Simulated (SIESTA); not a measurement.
Something may be wrong with this SIESTA 5.4.2 calculation of AlAs.

File run.py:

```python
from ase.io import read
from ase.calculators.siesta import Siesta
from ase.units import Ry, GPa

atoms = read("AlAs.cif")

fdf = {
    'SCFMustConverge': False,
    'XC.Mix': ['2', 'GGA LIBXC-00-GGA_X_APBE 1.0 0.0', 'GGA LIBXC-00-GGA_C_APBE 0.0 1.0'],
    'DM.InitSpin': ['  1   0.501   111.81   167.07', '  2   0.000   180.00  -180.00'],
    'WriteOrbMom': 'true',
    'OccupationFunction': 'FD',
    'ElectronicTemperature': '0.05 eV',
    'MaxSCFIterations': '100',
    'SCF.Mixer.Method': 'Pulay',
    'SCF.Mixer.Weight': '0.1',
    'SCF.Mixer.History': '10',
    'SCF.DM.Tolerance': '5.0e-05',
    'SCF.H.Tolerance': '1.0e-03 eV',
    'WriteForces': 'true',
    'Charge.Mulliken': 'end',
    'ProjectedDensityOfStates': ['EF -25.0 10.0 0.2 301 eV'],
    'PDOS.kgrid.MonkhorstPack': ['  9   0   0  0.0', '  0   9   0  0.0', '  0   0   9  0.0'],
    'Mesh.Cutoff': '500 eV',
}
calc = Siesta(
    label="AlAs",
    command="siesta < PREFIX.fdf > PREFIX.out",
    pseudo_path="pseudos",
    pseudo_qualifier="",
    xc=('GGA', 'PBE'),
    basis_set="DZ",
    mesh_cutoff=500 * Ry,
    energy_shift=0.005 * Ry,
    kpts=[6, 6, 6],
    spin="spin-orbit",
    fdf_arguments=fdf,
)
atoms.calc = calc

print(f"energy = {atoms.get_potential_energy():.6f} eV")
free = atoms.get_potential_energy(force_consistent=True)
print(f"free energy = {free:.6f} eV")
print("forces (eV/A):")
print(atoms.get_forces(apply_constraint=False).round(6))
print("stress (GPa, Voigt order, tension positive):", (atoms.get_stress() / GPa).round(4))
```

File AlAs.cif:

```cif
data_AlAs
_cell_length_a 3.94290519
_cell_length_b 4.04519695
_cell_length_c 4.03865128
_cell_angle_alpha 59.30856953
_cell_angle_beta 60.41632224
_cell_angle_gamma 59.72230473
_space_group_name_H-M_alt 'P1'
_space_group_name_Hall 'P 1'
_space_group_IT_number 1
loop_
_space_group_symop_operation_xyz
'x,y,z'
loop_
_atom_site_label
_atom_site_type_symbol
_atom_site_symmetry_multiplicity
_atom_site_Wyckoff_symbol
_atom_site_fract_x
_atom_site_fract_y
_atom_site_fract_z
_atom_site_occupancy
As1 As 1 a 0.7500000000 0.7500000000 0.7500000000 1
Al1 Al 1 a 0.0000000000 0.0000000000 0.0000000000 1
```

Potentials or basis: PseudoDojo 0.4 standard (PBE files, fully relativistic), DZ (energy shift 0.005 Ry).

Run with:

```bash
$ python run.py
```

Output:

```text
Job completed
energy = -2961.795480 eV
free energy = -2961.795480 eV
forces (eV/A):
[[-0.022794 -0.191347 -0.304875]
 [-0.194173  0.091084  0.147554]]
stress (GPa, Voigt order, tension positive): [-139.4467 -142.4622  -50.3536   13.934    21.2205    5.0676]
```

Among its messages:

```text
xc_check: WARNING: Pseudopotential generated with GGA PBE functional
```

How did it end, and where is the flaw?

Self-consistency was reached. The input holds a flaw that was put in on purpose: mesh cutoff in eV where Ry was meant (Mesh.Cutoff = 500 eV). The program doesn't stop on it, so the numbers can't be trusted though the run ends normally.

Run time: the SIESTA run behind this (2 atoms in its input) needed 6.2 s of wall time on one thread of Arm Neoverse V2. The host was shared with other jobs, which can slow a run.
